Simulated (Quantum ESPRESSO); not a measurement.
This Quantum ESPRESSO 7.5 run on Ac needs a look.

The input pw.in:

```
&CONTROL
  calculation = 'scf'
  prefix = 'pwscf'
  outdir = './tmp'
  pseudo_dir = './pseudo'
  tprnfor = .true.
  tstress = .true.
  disk_io = 'nowf'
/
&SYSTEM
  ibrav = 0
  nat = 1
  ntyp = 1
  ecutwfc = 62
  nbnd = 18
  input_dft = 'pbe0'
  occupations = 'smearing'
  smearing = 'fd'
  degauss = 0.00367493
  nspin = 2
  starting_magnetization(1) = 0.0238
  nqx1 = 2
  nqx2 = 2
  nqx3 = 2
  ecutfock = 124
  exx_fraction = 0.33333333
/
&ELECTRONS
  conv_thr = 1d-07
  electron_maxstep = 60
  mixing_beta = 2
  adaptive_thr = .true.
  mixing_ndim = 1
/
ATOMIC_SPECIES
Ac   227.0277 Ac.upf
CELL_PARAMETERS angstrom
   0.0065440000    2.6129810000    2.5567020000
   2.7320340000   -0.0651050000    2.6283510000
   2.6877050000    2.6403000000   -0.0207750000
ATOMIC_POSITIONS crystal
Ac     0.0000000000    0.0000000000    0.0000000000
K_POINTS automatic
4 4 4 0 0 0
```

Potentials or basis: unnamed-code NC SR PBE actinides with PseudoDojo.

Command:

```sh
$ OMP_NUM_THREADS=2 pw.x -in pw.in > pw.out
```

pw.out:

```text
[... set-up lines left out ...]
     Self-consistent Calculation

     iteration #  1     ecut=    62.00 Ry     beta= 2.00
     Davidson diagonalization with overlap
     ethr =  1.00E-02,  avg # of iterations =  8.9

     Threshold (ethr) on eigenvalues was too large:
     Diagonalizing with lowered threshold

     Davidson diagonalization with overlap
     c_bands:  1 eigenvalues not converged
     c_bands:  1 eigenvalues not converged
     c_bands:  1 eigenvalues not converged
     c_bands:  1 eigenvalues not converged
     c_bands:  4 eigenvalues not converged
     c_bands:  1 eigenvalues not converged
[... 15 lines left out ...]
     c_bands:  1 eigenvalues not converged
     c_bands:  2 eigenvalues not converged
     ethr =  3.88E-05,  avg # of iterations = 15.0

     negative rho (up, down):  4.361E-06 3.954E-06

[... 30 lines left out ...]

   -58.0710 -58.0693 -58.0641 -58.0637 -58.0622 -19.1411   1.9870   2.0699
     2.1283  11.8093  17.4299  17.7482  18.1971  18.5127  20.0443  20.2150
    20.5061  20.6373
[... 207 lines left out ...]
   -58.0699 -58.0693 -58.0637 -58.0636 -58.0617 -18.9255  -0.1665   1.6951
     1.7952  13.7098  17.1670  17.7254  18.3437  19.6530  20.4564  20.6057
    22.7733  23.2833

 ------ SPIN DOWN ----------

          k = 0.0000 0.0000 0.0000 (  2075 PWs)   bands (ev):

   -58.1655 -58.1649 -58.1600 -58.1594 -58.1575 -19.2133   1.9271   2.0108
     2.0715  11.8031  17.4059  17.7238  18.1618  18.4751  20.0024  20.1704
    20.4528  20.6057
[... 207 lines left out ...]
   -58.1651 -58.1644 -58.1598 -58.1591 -58.1570 -18.9989  -0.2125   1.6376
     1.7368  13.6897  17.1471  17.7032  18.3315  19.6196  20.3979  20.5509
    22.7100  23.2489

     the Fermi energy is    16.1942 ev

!    total energy              =    -310.65402242 Ry
     estimated scf accuracy    <       0.00050893 Ry
     smearing contrib. (-TS)   =      -0.00064042 Ry
     internal energy E=F+TS    =    -310.65338201 Ry

     total magnetization       =    -0.00 Bohr mag/cell
     absolute magnetization    =     0.01 Bohr mag/cell

     convergence has been achieved in   3 iterations

     Using ACE for calculation of exact exchange

     EXX grid:     5919 G-vectors     FFT dimensions: (  25,  25,  25)
     ACE projected onto    18 (nbndproj) and applied to    18 (nbnd) bands

     EXX: now go back to refine exchange calculation

     Self-consistent Calculation

     iteration #  1     ecut=    62.00 Ry     beta= 2.00
     Davidson diagonalization with overlap
     ethr =  3.71E-05,  avg # of iterations =  3.9

     total energy              =    -307.30494982 Ry
     estimated scf accuracy    <       0.00206756 Ry
[... 11 lines left out ...]
     total magnetization       =    -0.01 Bohr mag/cell
     absolute magnetization    =     0.01 Bohr mag/cell

     iteration #  3     ecut=    62.00 Ry     beta= 2.00
     Davidson diagonalization with overlap
```

Task: What happened, and what is wrong with the input?

Result: The run was cut off at its time limit. The input holds a flaw that was put in on purpose: mixing far too strong (mixing_beta = 2; mixing_ndim = 1).

Cost: the PBE0-1/3 single point behind this was stopped at its time limit after 3.3 min of wall time on 2 threads of Arm Neoverse V1. The host was shared with other jobs.
